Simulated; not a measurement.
## F-43m: 4 crystals compared

All 4 crystals share space group F-43m (No. 216) and the same kinds of sites, 2 atoms in the primitive cell. They are database entries and needn't be the stable phases. The set is a selection: crystals with gaps under 0.25 eV or edges off the refined points were left out. Cells are relaxed by PAW under the functional.

Quantity: Kohn-Sham band edges (generalised Kohn-Sham for r²SCAN; the gap between refined extrema, the direct gap on the fine mesh). Level: r²SCAN, all-electron LAPW, scalar-relativistic.

| crystal | cell (conventional) | fine k mesh | smearing (eV) |
| --- | --- | --- | --- |
| CdS | a = 5.879 Å | 12×12×12 | none |
| BeSe | a = 5.162 Å | 14×14×14 | none |
| MgSe | a = 5.947 Å | 12×12×12 | none |
| SiC | a = 4.356 Å | 16×16×16 | none |

Task: Rank them by electron conductivity mass, lowest first.
A. SiC
B. MgSe
C. BeSe
D. CdS

Result: D (0.152 mₑ), B (0.213 mₑ), A (0.288 mₑ), C (0.344 mₑ).

All values:

| crystal | gap (eV) | least direct gap (eV) | electron conductivity mass (mₑ) | ε∞ without local fields (PAW) |
| --- | --- | --- | --- | --- |
| CdS | 1.55 | 1.55 | 0.152 | 5.68 |
| BeSe | 3.12 | 5.04 | 0.344 | 5.77 |
| MgSe | 3.34 | 3.34 | 0.213 | 4.48 |
| SiC | 1.72 | 5.06 | 0.288 | 6.54 |

Keep in mind: no spin-orbit coupling on heavy atoms (CdS, BeSe, MgSe); semilocal gaps are low, and light masses and ε∞ follow the gap.

Cost: 12 timed runs behind this (inputs of 2 atoms) took 7.3 to 96 s of wall time each (median 36 s), on one thread of various AMD EPYC and Intel Xeon processors. Launch command: `dft run input.yaml --threads 1 --pin off --max-ram 3072MiB --backend cpu --events-out ev --progress --plain --runs-dir out`. The hosts were shared, and the program was a development build.
